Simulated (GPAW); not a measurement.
# AlP in GPAW: the effect of functional

Crystal: AlP.

```
CELL_PARAMETERS angstrom
0.00000 2.72550 2.72550
2.72550 0.00000 2.72550
2.72550 2.72550 0.00000
ATOMIC_POSITIONS crystal
P 0.75000 0.75000 0.75000
Al 0.00000 0.00000 0.00000
```

Alike in all runs:

```yaml
Program: GPAW 26.7.0
Task: single point
Cutoff: 600 eV
Basis: pw
k_mesh: 8 × 8 × 8
Occupations: fermi-dirac, width 0.05 eV
Spin: no spin polarisation
```

| functional | potentials or basis | gap on the mesh (eV) |
| --- | --- | --- |
| LDA | the program's PAW data sets (release 1.2.1) made for this functional | 1.44 |
| AM05 | PAW data sets generated in the run's folder for this functional | 1.49 |
| vdW-DF2 | GPAW PAW data sets (gpaw-data 1.2.1) | ? |
| optB88-vdW | GPAW PAW data sets (gpaw-data 1.2.1) | 1.67 |
| revPBE | the program's PAW data sets (release 1.2.1) made for this functional | 1.62 |
| vdW-DF-cx | GPAW PAW data sets (gpaw-data 1.2.1) | 1.51 |
| PW91 | PAW data sets generated in the run's folder for this functional | 1.58 |

**Question.** What does the run with functional vdW-DF2 give?

**Answer.** gap on the mesh 1.93 eV.

A k mesh can miss the band edges.

Runs at the PBE level aren't shown here.

Timing: 7 timed runs behind this (inputs of 2 atoms) took 12 to 14 s of wall time each (median 13 s), on one thread of Arm Neoverse V1. Of these: LDA single point, 12 s; revPBE single point, 12 s; vdW-DF2 single point, 14 s; PW91 single point, 14 s. The times give a sense of scale, and aren't a controlled comparison. The hosts were shared with other jobs.
